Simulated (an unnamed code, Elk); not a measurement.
## Core levels of LuSe

```
Lu Se
1.0
     0.00000    2.78800    2.78800
     2.78800    0.00000    2.78800
     2.78800    2.78800    0.00000
Lu Se
1 1
Direct
  0.00000 0.00000 0.00000
  0.50000 0.50000 0.50000
```

Atom numbers follow the list: Lu1, Se2.

The cell is COD entry 1538176, as deposited and not checked against the literature; nothing was relaxed.

All numbers below come from Elk 11.2.3 with local patches, DFT, PBE, all-electron APW+lo, Dirac cores, scalar-relativistic bands.

Settings: a Γ-centred 9×9×9 k mesh, Fermi–Dirac smearing of 0.0272 eV, R·Kmax = 8 on the mean sphere radius, lmax = 10, no spin polarisation; the unnamed code's LAPW agrees with Elk's plain run of this crystal in finding no gap (where the two part, Elk's levels and gaps are left out).

Levels are Kohn–Sham eigenvalues in eV below the Fermi level. Cores are solved by the Dirac equation on point nuclei, without Breit or QED terms; the bands are scalar-relativistic. These are initial-state values: measured binding energies are usually larger (except deep s levels of the heaviest atoms), while splittings and shifts carry over better.

Lu1 (sphere radius 2.61 bohr, 68.98 e inside): 1s 63162.0, 2s 10742.2, 2p1/2 10251.8, 2p3/2 9134.2, 3s 2431.8, 3p1/2 2215.1, 3p3/2 1976.73, 3d3/2 1609.45, 3d5/2 1557.41, 4s 481.40, 4p1/2 393.20, 4p3/2 338.96, 4d3/2 194.08, 4d5/2 184.18

**Question.** List the core levels of Se2.

**Answer.** 1s 12497.2, 2s 1602.71, 2p1/2 1437.36, 2p3/2 1395.60, 3s 209.69, 3p1/2 153.16, 3p3/2 147.29.

**Question.** What are the spin–orbit splittings of the core shells of Se2?

**Answer.** 2p 41.8 eV, 3p 5.9 eV.

Shifts from these values (positive: deeper below the Fermi level) under changes of the run:

```csv
change,Lu1 1s (eV),Lu1 4d5/2 (eV),Se2 1s (eV),Se2 3p3/2 (eV)
functional revPBE,?,+0.06,+0.85,+0.08
volume scaled by 1.04,+0.12,+0.11,0.00,-0.01
volume scaled by 1.02,+0.06,+0.06,0.00,0.00
functional AM05,?,-0.31,-19.90,-0.33
volume scaled by 0.96,-0.12,-0.11,-0.01,+0.01
volume scaled by 0.98,-0.06,-0.06,-0.01,0.00
```

**Question.** Give the missing entry: row "functional AM05", column "Lu1 1s (eV)".

**Answer.** -51.45.

**Question.** Give the missing entry: row "functional revPBE", column "Lu1 1s (eV)".

**Answer.** +1.71.

Wall times with 2 atoms in the input: unnamed code, 34 s, on one thread of Arm Neoverse N1 (where recorded). The unnamed code was a development build.
